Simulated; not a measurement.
A Nb6Cu3Te11 cell: a crystal with Te atoms taken out, relaxed.

```xyz
20
Lattice="-6.6637 -3.6086 0.1056 2.2501 -3.5949 -7.0365 4.3918 -3.5822 6.9247" Properties=species:S:1:pos:R:3 pbc="T T T"
Nb   -5.5425   -3.6030    0.1598
Nb    1.1684   -7.2146   -0.0851
Nb    1.1452   -3.5856   -0.0878
Nb   -1.2744   -8.9752    0.0787
Nb   -1.2190   -5.6301    0.1667
Nb   -1.1893   -1.5673    0.1517
Cu    1.8902   -7.2057    2.6606
Cu    1.7377   -3.6061    2.8819
Cu   -2.5755   -7.1597   -4.0213
Te   -0.5509   -7.2639    2.1734
Te   -0.6647   -3.5968    1.9897
Te    1.6324   -3.5118   -4.8455
Te    0.4849   -1.7370   -2.0034
Te   -1.7517   -5.4298    5.0069
Te    0.3900   -5.3853   -2.0267
Te    3.7847   -7.2036   -1.6029
Te   -2.8780   -7.1481   -1.4845
Te    2.8918   -5.3433    1.3583
Te   -3.7709   -5.4001    1.4919
Te   -1.4529   -5.4433   -5.6037
```

All numbers below come from an electronic-structure code, DFT PBEsol, scalar-relativistic, plane waves, PAW.

Settings: cutoff 420 eV, Γ-centred mesh 5×5×4 on the computed 20-atom cell, Gaussian smearing of 0.10 eV; no spin polarisation.

Q: Describe its local order.

A: Counting as bonded all pairs within 1.2 times the summed covalent radii, but none from a metal cation to another cation:

```csv
atom → neighbour,mean count,mean length (Å),spread (Å)
Cu → Te,3.67,2.56,0.04
Nb → Te,5.50,2.82,0.08
Te → Cu,1.00,2.56,0.04
Te → Nb,3.00,2.82,0.08
```

Angles between all pairs of such bonds at an atom (mean ± spread): 108 ± 14° at Cu, 104 ± 29° at Nb, 94 ± 24° at Te.

Q: Does it have a gap?

A: It has no gap on the mesh. Levels at Γ next to the Fermi level (eV from it): -0.72, -0.67, -0.66, -0.37, -0.28, -0.05, 0.64, 0.76, 1.07, 1.15, 1.43, 1.48. It lies 0.26 eV/atom below the elements' standard states (static lattices, no corrections for gases).

Spin-orbit coupling is left out, which matters for the bands of heavy elements.

Cost: 2 runs of about 34 core-minutes in all (earlier runs that led there not counted), on Arm Neoverse V1 (shared hosts).